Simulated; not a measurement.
**RbScS2: competing structures**

Theory: DFT r2SCAN, scalar-relativistic, plane waves, PAW. Settings: cutoff 500 eV, Γ-centred meshes no coarser than 0.19 Å⁻¹ for metals and 0.3 Å⁻¹ for insulators (2π included), Gaussian smearing.

Temperature and zero-point effects are left out. Only the structures computed here compete, so a lower one can exist. No run is spin-polarised.

```csv
#,started from,space group,atoms,V (Å³/atom),ΔE (meV/atom),gap on mesh (eV)
1,database cell,R-3m (No. 166),4,24.3,0,2.13
2,"sites of a reported NbSnS2 cell, changed",P6_3/mmc (No. 194),8,43.1,1150,0.39
```

The lowest structure: Space group R-3m (No. 166), trigonal, a = 3.850 Å, c = 22.760 Å. Rb has 6 S at 3.27 Å (next Rb at 3.85 Å); Sc has 6 S at 2.62 Å; S has 3 Sc at 2.62 Å. Its energy against the elements is -2.004 eV/atom. Energies over the elements count from the lowest elemental structures computed at the same level, with no empirical corrections.

```cif
data_structure
_symmetry_space_group_name_H-M 'R-3m:H'
_symmetry_Int_Tables_number 166
_cell_length_a 3.8501
_cell_length_b 3.8501
_cell_length_c 22.7596
_cell_angle_alpha 90.000
_cell_angle_beta 90.000
_cell_angle_gamma 120.000
_cell_volume 292.17
loop_
_atom_site_label
_atom_site_type_symbol
_atom_site_symmetry_multiplicity
_atom_site_Wyckoff_symbol
_atom_site_fract_x
_atom_site_fract_y
_atom_site_fract_z
_atom_site_occupancy
Rb1 Rb 3 a 0.00000 0.00000 0.00000 1
Sc1 Sc 3 b 0.33333 0.66667 0.16667 1
S1 S 6 c 0.00000 0.00000 0.22781 1
```

The second: Space group P6_3/mmc (No. 194), hexagonal, a = 4.815 Å, c = 17.191 Å. Rb has 6 S at 3.44 Å; Sc has 2 S at 2.27 Å; around S lie 1 Sc at 2.27 Å.

Time and hardware: 7 of the runs behind this took 9 s to 7.3 min of wall time each (median 69 s), on 1 to 10 threads of various Arm Neoverse and Intel Xeon processors (where recorded). Some hosts were shared with other jobs. The program was a development build.
